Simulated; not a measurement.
**Convex hull of Zr–Cl**

Level of theory: DFT PBE+D3(BJ), scalar-relativistic, plane waves, PAW. Settings: cutoff 420 eV, Γ-centred meshes spaced at most about 0.3 Å⁻¹, and about 0.25 Å⁻¹ or finer for metals (2π included), Gaussian smearing. No spin polarisation.

Energies over the elements count from the elements' standard structures at the same level (Cl₂ as a molecule), with no fitted energy shifts.

Temperature and zero-point effects are left out. The k mesh leaves some 4 meV/atom of noise in the energy of each metallic cell. Kohn–Sham gaps at this level usually fall short of measured ones.

Database cells and invented structures were relaxed alike (other known phases may be missing); the table has the lowest at each composition. The Crystallography Open Database lists cells of ZrCl3 in space groups or compositions that no row was matched to. With those missing, distances from the hull are lower bounds, and a phase on this hull needn't be on the true one. Materials Project cells can be hypothetical. The lowest database cell of Zr (-0.007) lies slightly below the reference, and the hull starts from that value.

```
phase    lowest structure                reached from  V (Å³/atom)  ΔE_f (eV/atom)  above hull (eV/atom, at least)  gap on mesh (eV)
 ZrCl      R-3m (No. 166)  a cell as deposited in COD         22.2          -1.394                           0.000              0.00
ZrCl2       R3m (No. 160)  a cell as deposited in COD         21.2          -1.825                           0.000              0.82
ZrCl3  P6_3/mcm (No. 193)    a Materials Project cell         26.3          -1.873                           0.020              0.00
ZrCl4       P2/c (No. 13)  a cell as deposited in COD         27.9          -1.934                           0.000              3.60
```

On the hull of the phases computed: ZrCl, ZrCl2, ZrCl4. The deepest is ZrCl4 at -1.934 eV/atom.

ZrCl3 in this cell would release 20 meV/atom by parting into 37.5 % ZrCl2 + 62.5 % ZrCl4 (shares of atoms). Some types were kept out of the candidates beforehand, so the set may lack a known form.
